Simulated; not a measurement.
All numbers below come from DFT PBE, scalar-relativistic, plane waves, PAW. Settings: cutoff 420 eV, Γ-centred meshes spaced at most about 0.3 Å⁻¹ (2π included), Gaussian smearing. No spin polarisation.

Temperature and zero-point effects are left out.

Compare these two cells of LiH3O2, each relaxed at this level.

1.

```
Li H O
1.0
     4.33410    0.00000    0.00000
     0.00000    3.24741    0.00000
    -2.27277    0.00000    8.89060
Li H O
2 6 4
Direct
  0.51178 0.27042 0.56703
  0.51178 0.72959 0.06703
  0.81710 0.77018 0.73464
  0.81710 0.22982 0.23464
  0.21804 0.38380 0.85158
  0.21804 0.61620 0.35158
  0.41738 0.71727 0.77678
  0.41738 0.28273 0.27678
  0.59943 0.77310 0.67121
  0.59943 0.22690 0.17120
  0.27328 0.67546 0.85826
  0.27328 0.32454 0.35826
```

2.

```
Li H O
1.0
     3.77396   -4.15974    0.00000
     3.77396    4.15974    0.00000
    -1.20005    0.00000    3.02187
Li H O
2 6 4
Direct
  0.65381 0.34619 0.50000
  0.34619 0.65381 0.50000
  0.98030 0.24472 0.13401
  0.75528 0.01970 0.86599
  0.01970 0.75528 0.86599
  0.24472 0.98030 0.13401
  0.26718 0.26718 0.65887
  0.73282 0.73282 0.34113
  0.79232 0.20767 0.00000
  0.20767 0.79232 0.00000
  0.28535 0.28535 0.37728
  0.71465 0.71465 0.62272
```

Task: Which form is favoured at zero pressure, and by what margin per atom?

Result: Cell 2 is lower, by 47 meV/atom. Cell 1 has space group Pc (No. 7), 10.4 Å³/atom and a gap of 4.34 eV on its mesh; cell 2 has space group C2/m (No. 12), 7.9 Å³/atom and a gap of 4.76 eV. Counting O atoms around H and Li (those within 1.25 times the shortest such distance or 1.15 times the sum of covalent radii), cell 1 has Li 3, H 1 and cell 2 has Li 4, H 1. In cell 1, around Li lie 3 O at 1.87–1.95 Å; around H on its first site lies 1 O at 0.98 Å; O on its first site is surrounded by 1 H at 0.98 Å, 1 H at 1.40 Å and 2 Li at 1.87–1.88 Å; 3 more sites not described. In cell 2, around Li lie 4 O at 1.99 Å; around H on a site of symmetry 1 lies 1 O at 1.02 Å; O on a site of symmetry 2 is surrounded by 2 H at 1.02 Å and 2 Li at 1.99 Å; 2 more sites not described. Origin: cell 1, invented, then shaken at random and relaxed again; cell 2, reached from a cell as deposited in COD, among other starts.

No dispersion correction is applied, so the spacing and binding between layers, chains or molecules are poorly described (Pc, C2/m), and this can change margins and order among such cells. Kohn–Sham gaps at this level usually fall short of measured ones. With hydrogen, zero-point motion can shift such differences by 10 meV/atom or more. Cells relaxed within their symmetry can be saddle points.
